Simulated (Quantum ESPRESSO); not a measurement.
A calculation with Quantum ESPRESSO 7.5 of AlAs (native input, structure typed inline):

File pw.in:

```
&CONTROL
  calculation = 'scf'
  prefix = 'pwscf'
  outdir = './tmp'
  pseudo_dir = './pseudo'
  tprnfor = .true.
  tstress = .true.
  disk_io = 'nowf'
/
&SYSTEM
  ibrav = 0
  nat = 2
  ntyp = 2
  ecutwfc = 55
  ecutrho = 440
  nbnd = 9
  occupations = 'smearing'
  smearing = 'fd'
  degauss = 0.00367493
/
&ELECTRONS
  conv_thr = 4d-10
  electron_maxstep = 120
  mixing_beta = 0.5
/
ATOMIC_SPECIES
As    74.9216 As.pbe-n-rrkjus_psl.0.2.UPF
Al    26.9815 Al.pbe-n-kjpaw_psl.1.0.0.UPF
CELL_PARAMETERS angstrom
   0.0000000000    2.8304000000    2.8304000000
   2.8304000000    0.0000000000    2.8304000000
   2.8304000000    2.8304000000    0.0000000000
ATOMIC_POSITIONS crystal
As     0.7500000000    0.7500000000    0.7500000000
Al     0.0000000000    0.0000000000    0.0000000000
K_POINTS automatic
8 8 8 0 0 0
```

Potentials or basis: SSSP 1.3 efficiency PBE.

The run is started by

```bash
$ OMP_NUM_THREADS=1 pw.x -in pw.in > pw.out
```

Task: Write the same calculation in another form: ASE script, Cartesian positions.

Result: As run:

File run.py:

```python
import numpy as np
from ase.calculators.espresso import Espresso, EspressoProfile
from ase.io import read

atoms = read('AlAs.xyz')

input_data = {
    'control': {'calculation': 'scf', 'prefix': 'pwscf', 'outdir': './tmp', 'tprnfor': True, 'tstress': True, 'disk_io': 'nowf'},
    'system': {'ecutwfc': 55.0, 'ecutrho': 440.0, 'nbnd': 9, 'occupations': 'smearing', 'smearing': 'fd', 'degauss': 0.00367493},
    'electrons': {'conv_thr': 4e-10, 'electron_maxstep': 120, 'mixing_beta': 0.5},
}
pseudopotentials = {'As': 'As.pbe-n-rrkjus_psl.0.2.UPF', 'Al': 'Al.pbe-n-kjpaw_psl.1.0.0.UPF'}
profile = EspressoProfile(command='pw.x', pseudo_dir='pseudo')
atoms.calc = Espresso(profile=profile, input_data=input_data, pseudopotentials=pseudopotentials, kpts=(8, 8, 8), koffset=(0, 0, 0))

print(f'energy {atoms.get_potential_energy():.8f} eV')
print('forces (eV/A)')
print(np.round(atoms.get_forces(), 6))
print('stress (eV/A^3, Voigt)')
print(np.round(atoms.get_stress(), 8))
print(f'Fermi level {atoms.calc.get_fermi_level():.4f} eV')
```

The input AlAs.xyz:

```xyz
2
Lattice="0.0000000000 2.8304000000 2.8304000000 2.8304000000 0.0000000000 2.8304000000 2.8304000000 2.8304000000 0.0000000000" Properties=species:S:1:pos:R:3 pbc="T T T"
As     4.2456000000      4.2456000000      4.2456000000
Al     0.0000000000      0.0000000000      0.0000000000
```

Potentials or basis: SSSP 1.3 efficiency PBE.

Command:

```bash
$ OMP_NUM_THREADS=1 python run.py
```

Both were run:

|  | native input, structure typed inline | ASE script, Cartesian positions |
| --- | --- | --- |
| Pressure | 2.7 GPa | 2.7 GPa |
| Band gap on the k mesh | 1.43 eV, indirect (least direct gap 2.07 eV) | 1.43 eV, indirect (least direct gap 2.07 eV) |

Keys that steer only the numerical path or the files written may differ.

Run times: of two timed runs behind this (PBE single point; inputs of 2 atoms), the shorter took 18 s of wall time and the longer 21 s, on one thread of Intel Xeon Platinum 8375C (Ice Lake). The hosts were shared with other jobs.
